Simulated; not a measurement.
**MnCl2 (Scacchite): the effect of fixed moment**

MnCl2 (Scacchite):

```
Mn Cl
1.0
     1.84300    1.06406    5.82333
    -1.84300    1.06406    5.82333
     0.00000   -2.12811    5.82333
Mn Cl
1 2
Direct
  0.00000 0.00000 0.00000
  0.75000 0.75000 0.75000
  0.25000 0.25000 0.25000
```

Alike in all runs:

- Program: an electronic-structure code
- Task: single point
- Functional: PBE
- Potentials or basis: built-in PAW
- Cutoff: 420 eV (not typed: the program's choice for these potentials)
- k mesh: 7 × 7 × 7
- Occupations: fermi-dirac, width 0.05 eV

One run gave: energy over the lowest run 303.2 meV/atom; pressure -4.3 GPa; largest force 0.79 eV/Å. Which fixed moment did it use?
A. 4
B. 6
C. 5
D. 1
E. 2

A.

```tsv
fixed moment	spin	starting moments	energy over the lowest run (meV/atom)	pressure (GPa)	largest force (eV/Å)
0	collinear spin, program default start	-	938.2	-11.3	1.75
1	collinear spin, ferromagnetic start	[1.0, 0.0, 0.0] μB	702.6	-6.7	1.23
2	collinear spin, ferromagnetic start	[2.0, 0.0, 0.0] μB	698.8	-7.7	1.32
3	collinear spin, ferromagnetic start	[3.0, 0.0, 0.0] μB	552.1	-7.1	1.16
4	collinear spin, ferromagnetic start	[4.0, 0.0, 0.0] μB	303.2	-4.3	0.79
5	collinear spin, ferromagnetic start	[5.0, 0.0, 0.0] μB	0.0	-0.6	0.53
6	collinear spin, ferromagnetic start	[6.0, 0.0, 0.0] μB	1087.7	6.9	0.62
8	collinear spin, ferromagnetic start	[8.0, 0.0, 0.0] μB	3640.5	18.5	2.35
```

Caveats: the cell's inner coordinates are idealised or old, which leaves forces on the atoms; the total moment is fixed, so each spin has its own Fermi level; the thresholds are loose for stress; a cell with one magnetic atom can't hold antiferromagnetic order, which such compounds often take (some runs).

Time and hardware: 8 timed runs behind this (PBE single point; inputs of 3 atoms) took 2.6 to 7.2 s of wall time each (median 5.3 s), on 2 threads of Arm Neoverse V2. Launch command: `dft run input.yaml --threads 2 --pin off --max-ram 5632MiB --backend cpu --events-out ev --progress --plain --runs-dir out`. The hosts were shared, and the program was a development build.
